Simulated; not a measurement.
Input file:

```yaml
crystal:
  lattice:
    - [7.697745397, 0.0, 0.0]
    - [0.0, 5.4431279701, 0.0]
    - [0.0, 0.0, 25.7595090477]
  atoms:
    - { symbol: Zn, position: [0.25, 0.5, 0.3105649252] }
    - { symbol: Zn, position: [0.75, 0.5, 0.3105649252] }
    - { symbol: S, position: [0.5, 0.25, 0.3105649252] }
    - { symbol: S, position: [0.0, 0.25, 0.3105649252] }
    - { symbol: Zn, position: [0.5, 0.0, 0.385272729] }
    - { symbol: Zn, position: [0.0, 0.0, 0.385272729] }
    - { symbol: S, position: [0.75, 0.75, 0.385272729] }
    - { symbol: S, position: [0.25, 0.75, 0.385272729] }
    - { symbol: Zn, position: [0.7490192264, 0.5013157563, 0.4630744567] }
    - { symbol: Zn, position: [0.2512566082, 0.4999305971, 0.4627465334] }
    - { symbol: S, position: [-3.39841e-05, 0.252389759, 0.4605224958] }
    - { symbol: S, position: [0.5002962283, 0.25139296, 0.4601713229] }
    - { symbol: Zn, position: [-0.0002877123, -0.0674511252, 0.5183501505] }
    - { symbol: Zn, position: [0.5002002128, -0.0531359718, 0.5221308036] }
    - { symbol: S, position: [0.2501519098, 0.7334889548, 0.5388689222] }
    - { symbol: S, position: [0.7498476574, 0.7344458061, 0.53926203] }
    - { symbol: H, position: [0.4763973842, 0.4772540062, 0.6605837515] }
    - { symbol: Si, position: [0.4150518765, 0.2362449429, 0.6400708177] }
    - { symbol: H, position: [0.2225643073, 0.2312138542, 0.6347246787] }
    - { symbol: H, position: [0.4951980957, 0.1998365646, 0.5871452207] }
    - { symbol: H, position: [0.4754241537, 0.0311309433, 0.6740035317] }
basis:
  ecutwfc: 420
kpoints:
  mp_grid: { grid: [2, 3, 1] }
hamiltonian:
  xc: pbe
scf:
  occupations: { method: gaussian, width: 0.05 }
output:
  forces: true
  eigenvalues: true
  write_density: true
  volumetric_format: npy
efield:
  axis: 3
  dipole_correction: true
  ramp_width: 0.04
```

Command:
```bash
dft run input.yaml --threads 4 --pin off --max-ram 10240MiB --backend cpu --events-out ev --progress --plain --runs-dir out
```

Level of theory: DFT PBE, scalar-relativistic, plane waves, PAW.

From the run's log, abridged:

```
Pseudopotentials: kind: paw
Pseudopotential: Zn, paw, valence charge 12, recommended cutoff 420 eV (normal)
Pseudopotential: S, paw, valence charge 6, recommended cutoff 420 eV (normal)
Pseudopotential: H, paw, valence charge 1, recommended cutoff 420 eV (normal)
Pseudopotential: Si, paw, valence charge 4, recommended cutoff 420 eV (normal)
Functional definition: PBE
Crystal: 21 atoms, lattice volume = 1079.319 Å³
Basis set: ecut = 420 eV, 21085 PW (Γ), exchange–correlation on 108×80×360 points (8 copies of the dense FFT grid, shifted against one another)
Bands: 97, of which v1, the nominal top of the filled ones, is band 76 counted from 1 (75 counted from 0)
Symmetry: 1 space group operations
Space group: P1 (ITA 1), of the structure as read, at distance tolerance 1.0e-4 Å
k-points: 4 of 6 (time reversal used)
Initial density: superposition of atomic densities (neutral atoms: chi_scale 0, normalization atom), corrected by the library's trained network
Initial wavefunctions: pseudopotential atomic-orbital guess
Functional: x = pbe(κ = 0.804, μ = 0.21951497), c = pbe(β = 0.06672455)
SCF iter   1: F=—  HF=-34478.021105 eV  |F-HF|=—  |Δ(HF+E_count)|=         —  Δρ=1.14e-3  dr2=5.75e-2  ethr=1.77e-3  p=-0.085 e·Å  D=-1.43e-2 V/Å  ΔV_dip=0.37 eV  dr2_dipole=6.79e-3  V_vac-E_F(+/−)=4.80/4.43 eV  ⟨swp⟩=7.5  Hψ=1847  notcnv=0  defer=30
efield: sawtooth ramp at fractional position 0.9723 (placed from the atoms, in the widest stretch of the axis that holds none; the zero of the levels goes with the place), width 0.0400; the density the first Hamiltonian is built on has a dipole p = -0.085 e·Å; the dipole correction subtracts the counter field D = -1.43e-2 V/Å, which shifts the + side's vacuum level by +0.37 eV against the − side's; the planar-averaged density in the ramp window peaks in size at 3.9e-6 e/Å³
SCF iter   2: F=—  HF=-34478.013359 eV  |F-HF|=—  |Δ(HF+E_count)|=   7.75e-3  Δρ=5.35e-4  dr2=9.73e-3  ethr=3.79e-5  p=-0.014 e·Å  D=-2.31e-3 V/Å  ΔV_dip=0.06 eV  dr2_dipole=4.75e-5  V_vac-E_F(+/−)=4.58/4.52 eV  ⟨swp⟩=2.2  Hψ=738  notcnv=0  defer=62
SCF iter   3: F=—  HF=-34478.012013 eV  |F-HF|=—  |Δ(HF+E_count)|=   1.35e-3  Δρ=2.93e-4  dr2=1.85e-3  ethr=6.40e-6  p=0.001 e·Å  D=1.92e-4 V/Å  ΔV_dip= 0.00 eV  dr2_dipole=1.52e-4  V_vac-E_F(+/−)=4.51/4.52 eV  ⟨swp⟩=2.0  Hψ=601  notcnv=0  defer=62
SCF iter   4: F=—  HF=-34478.012095 eV  |F-HF|=—  |Δ(HF+E_count)|=   8.15e-5  Δρ=1.78e-4  dr2=3.11e-4  ethr=1.22e-6  p=0.016 e·Å  D=2.68e-3 V/Å  ΔV_dip=-0.07 eV  dr2_dipole=4.05e-6  V_vac-E_F(+/−)=4.46/4.53 eV  ⟨swp⟩=2.0  Hψ=595  notcnv=0  defer=62
SCF iter   5: F=—  HF=-34478.012087 eV  |F-HF|=—  |Δ(HF+E_count)|=   8.23e-6  Δρ=7.97e-5  dr2=5.20e-5  ethr=2.05e-7  p=0.016 e·Å  D=2.75e-3 V/Å  ΔV_dip=-0.07 eV  dr2_dipole=1.60e-9  V_vac-E_F(+/−)=4.46/4.53 eV  ⟨swp⟩=2.0  Hψ=716  notcnv=0  defer=65
SCF iter   6: F=—  HF=-34478.012396 eV  |F-HF|=—  |Δ(HF+E_count)|=   3.10e-4  Δρ=2.02e-5  dr2=5.12e-6  ethr=3.42e-8  p=0.016 e·Å  D=2.74e-3 V/Å  ΔV_dip=-0.07 eV  dr2_dipole=2.21e-7  V_vac-E_F(+/−)=4.46/4.53 eV  ⟨swp⟩=2.0  Hψ=603  notcnv=0  defer=65
SCF iter   7: F=—  HF=-34478.012399 eV  |F-HF|=—  |Δ(HF+E_count)|=   2.83e-6  Δρ=7.10e-6  dr2=6.27e-7  ethr=3.37e-9  p=0.017 e·Å  D=2.80e-3 V/Å  ΔV_dip=-0.07 eV  dr2_dipole=1.02e-7  V_vac-E_F(+/−)=4.46/4.53 eV  ⟨swp⟩=2.0  Hψ=623  notcnv=0  defer=65
SCF iter   8: F=-34478.012400 eV  HF=-34478.012400 eV  |F-HF|=4.53e-8  |Δ(HF+E_count)|=   5.26e-7  Δρ=2.84e-6  dr2=8.51e-8  ethr=6.58e-11  p=0.016 e·Å  D=2.76e-3 V/Å  ΔV_dip=-0.07 eV  dr2_dipole=2.15e-9  V_vac-E_F(+/−)=4.46/4.53 eV  ⟨swp⟩=18.0  Hψ=2527  notcnv=0
SCF 1 converged in 8 iterations: F = -34478.012400 eV  dr2 = 8.51e-8
SCF converged after 8 iterations
Free energy (F): -34478.012400 eV
Harris-Foulkes:  -34478.012400 eV  (|F-HF|=4.53e-8)
Internal energy: -34478.012400 eV  (E = F + TS)
E sigma→0 (E₀):  -34478.012400 eV
Fermi energy:    -0.995246 eV
Dipole field:    D = 0.002782 V/Å  (p = 0.016594 e·Å, saw-weighted, corrected)
Work function:   Φ+ = 4.4626 eV   Φ− = 4.5343 eV
Levels:          The Fermi level and band energies are counted from a zero that moves with the ramp; work functions are not
--- Per-component energies (eV) ---
  E_band       = -1095.299279
  E_kinetic    = 1988.266950
  E_local      = -116016.520587  (includes V_loc(G=0)·N_el)
  E_nonlocal   = 5176.133751
  E_hartree    = 56090.860679
  E_xc         = -1958.006461
  E_vxc        = -1197.698775  (∫ρ·V_xc dr)
  E_paw        = -19945.137887  (= ΣΔE_a)
  E_vpaw       = -3227.811597  (= ΣTr[D̂ρ^β])
  E_aug_tail   = -0.007834  (compensation charges beyond the density's cutoff)
  E_efield     = 0.000023  (sawtooth field / dipole correction)
  E_vefield    = 0.650171  (∫n·V_field dr)
  E_ewald      = 40186.398966
  E_smearing   =  0.000000  (= −TS)
--- Forces (eV/Å), atoms counted from 1 ---
  atom   1  Zn     0.00113993    -1.19022574     1.13503358
  atom   2  Zn    -0.00110150    -1.18941929     1.13845653
  atom   3  S     -0.00116477     0.69093929    -0.81217578
  atom   4  S      0.00127335     0.68444787    -0.80503798
  atom   5  Zn     0.00459816     0.25530642    -0.15276555
  atom   6  Zn    -0.00448750     0.28065699    -0.15423912
  atom   7  S      0.00428912     0.23167919    -0.17398609
  atom   8  S     -0.00268035     0.23446297    -0.17928544
  atom   9  Zn     0.00086978    -0.00182759     0.00044670
  atom  10  Zn    -0.00156090    -0.00094179     0.00037460
  atom  11  S     -0.00010697     0.00149484     0.00016119
  atom  12  S      0.00025485     0.00115979     0.00330941
  atom  13  Zn    -0.00014863    -0.00044343    -0.00023535
  atom  14  Zn    -0.00142758    -0.00048993    -0.00115798
  atom  15  S     -0.00037733    -0.00004382    -0.00069174
  atom  16  S      0.00035971     0.00090042     0.00114951
  atom  17  H     -0.01172252    -0.02649160    -0.00652080
  atom  18  Si     0.01353882     0.01051902    -0.00043454
  atom  19  H      0.01011792     0.00094164     0.00690060
  atom  20  H     -0.00311319    -0.00002656     0.00867187
  atom  21  H     -0.00855101     0.01735367    -0.00801024
--- Band table (eV) ---
  k-point 0: bands = ["-14.6785", "-14.0697", "-14.0007", "-13.8824", "-13.6305", "-13.4367", "-13.2744", "-13.0564", "-10.2051", "-8.2821", "-8.2638", "-8.2459", "-8.1481", "-8.1374", "-8.1018", "-8.0984", "-8.0760", "-8.0659", "-8.0453", "-8.0421", "-8.0358", "-8.0136", "-7.9946", "-7.9887", "-7.9321", "-7.9226", "-7.8902", "-7.8710", "-7.8593", "-7.8544", "-7.8405", "-7.8348", "-7.8294", "-7.8044", "-7.8004", "-7.7960", "-7.7764", "-7.7736", "-7.6960", "-7.6913", "-7.6652", "-7.6633", "-7.6571", "-7.6277", "-7.5840", "-7.5723", "-7.5651", "-7.5414", "-7.4540", "-6.3428", "-6.1552", "-6.0545", "-5.9390", "-5.6968", "-5.6554", "-5.1790", "-5.1124", "-4.9760", "-4.9020", "-4.4580", "-4.3742" ...
  k-point 1: bands = ["-14.4671", "-14.0864", "-13.9852", "-13.8702", "-13.7698", "-13.4298", "-13.3588", "-13.0476", "-10.1745", "-8.2671", "-8.2238", "-8.1779", "-8.1325", "-8.1007", "-8.0863", "-8.0810", "-8.0802", "-8.0642", "-8.0614", "-8.0529", "-8.0201", "-8.0170", "-7.9978", "-7.9929", "-7.9668", "-7.9546", "-7.9410", "-7.8686", "-7.8551", "-7.8525", "-7.8427", "-7.8247", "-7.8152", "-7.7770", "-7.7729", "-7.7598", "-7.7341", "-7.7306", "-7.6779", "-7.6758", "-7.6713", "-7.6610", "-7.6213", "-7.6149", "-7.5948", "-7.5790", "-7.5603", "-7.4534", "-7.4382", "-6.7031", "-6.4739", "-6.3856", "-6.2308", "-6.0104", "-5.9870", "-5.4485", "-5.2243", "-5.1174", "-4.7980", "-4.2070", "-4.1936" ...
  k-point 2: bands = ["-14.4200", "-14.4160", "-13.9156", "-13.9105", "-13.5502", "-13.5348", "-13.1671", "-13.1647", "-10.2036", "-8.2897", "-8.2856", "-8.1905", "-8.1681", "-8.1241", "-8.1142", "-8.0886", "-8.0877", "-8.0717", "-8.0697", "-8.0304", "-8.0233", "-8.0077", "-8.0034", "-7.9518", "-7.9500", "-7.9464", "-7.9453", "-7.9167", "-7.9109", "-7.8884", "-7.8731", "-7.8269", "-7.8261", "-7.7977", "-7.7888", "-7.7733", "-7.7710", "-7.7491", "-7.7465", "-7.7021", "-7.7002", "-7.6592", "-7.6485", "-7.6359", "-7.6303", "-7.5137", "-7.5121", "-7.3636", "-7.3613", "-6.3357", "-6.2538", "-6.0403", "-5.7223", "-5.3422", "-5.2044", "-5.0375", "-4.9599", "-4.7873", "-4.7288", "-4.7034", "-4.1745" ...
  k-point 3: bands = ["-14.2599", "-14.2565", "-13.9629", "-13.9585", "-13.6164", "-13.6003", "-13.2099", "-13.2074", "-10.1735", "-8.2390", "-8.2330", "-8.1610", "-8.1427", "-8.0902", "-8.0879", "-8.0741", "-8.0698", "-8.0584", "-8.0564", "-8.0296", "-8.0270", "-8.0000", "-7.9992", "-7.9868", "-7.9808", "-7.9574", "-7.9564", "-7.9156", "-7.9144", "-7.8740", "-7.8594", "-7.8294", "-7.8198", "-7.8070", "-7.8042", "-7.7819", "-7.7786", "-7.7506", "-7.7467", "-7.6846", "-7.6804", "-7.6519", "-7.6501", "-7.6237", "-7.6220", "-7.5438", "-7.5399", "-7.5138", "-7.5045", "-6.2467", "-6.2140", "-6.1104", "-5.9363", "-5.7409", "-5.4148", "-5.2355", "-5.1135", "-5.0721", "-4.9833", "-4.8250", "-4.3544" ...
```

The calculation finished and met its thresholds.

Time: 18 s on 4 threads of Arm Neoverse V2 (shared host), peak memory 1.9 GiB.